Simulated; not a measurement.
A 5-atom cell of Ag₃SI started from a crystallographic database, relaxed with r2SCAN in a PAW code: the symmetry is Pm-3m (No. 221, cubic); a = 4.960 Å in the conventional setting, 24.41 Å³ an atom. Around Ag lie 2 S at 2.48 Å and 4 I at 3.51 Å; around S lie 6 Ag at 2.48 Å; around I lie 12 Ag at 3.51 Å. The primitive cell holds 5 atoms in 122.03 Å³. No spin polarisation and no zero-point or thermal motion.

Computed values: PBE gives a gap of 0.67 eV and PBE0 (25 % exact exchange) 2.35 eV; one over PBE's mean ε∞ is 0.124. HSE06 (4×4×4) gives a least gap of 1.70 eV and a least direct gap of 2.21 eV. r2SCAN's ε∞ is 6.86.

**What is the density?** The cell holds 3 Ag, 1 S, 1 I: M = 3×107.868 + 1×32.060 + 1×126.904 = 482.57 u in V = 122.03 Å³. ρ = 1.66054 × M/V = 1.66054 × 482.57/122.03 = 6.567 g/cm³, for the static r2SCAN lattice.

**Taking the gap as linear in the share of unscreened exchange, estimate the gap of the hybrid whose share is 1/ε∞.** The slope is (2.35 − 0.67)/0.25 = 6.72 eV per unit share, so E_g ≈ 0.67 + 6.72 × 0.124 = 1.50 eV. The run with that share gives 1.48 eV (4×4×4 mesh), -0.02 eV from the straight line.

**At what wavelength does absorption set in by HSE06, excitons left aside?** λ = 1239.84 eV nm/E: 729 nm for the least gap, where it needs phonons and is weak, and 561 nm for direct transitions. The direct edge lies in the visible range.

**What refractive index and reflectivity at normal incidence follow, below the gap and above the phonons?** n = √6.86 = 2.619; R = ((n − 1)/(n + 1))² = (1.619/3.619)² = 20.0 % a face.

Spin-orbit coupling is left out, which matters wherever the heavy atoms make up the band edges.

The meshes of the hybrids are coarse, so their gaps aren't converged to the digits shown.

Time and hardware: 9 timed runs behind this (inputs of 5 atoms) took 3.2 s to 1.9 min of wall time each (median 36 s), on 2 threads of AMD EPYC 7R13 (Zen 3), plus one NVIDIA H100 GPU for 3 of the runs. For example: PBE band structure, 6.6 s on 2 threads; PBE relaxation, 13 s on 2 threads; r2SCAN relaxation, 22 s on 2 threads; PBE0 single point, 44 s on one NVIDIA H100 GPU, with 2 threads; HSE06 single point, 66 s on one NVIDIA H100 GPU, with 2 threads. Each time covers all that its run computed. The hosts were shared, so the times are rough. The program was a development build.
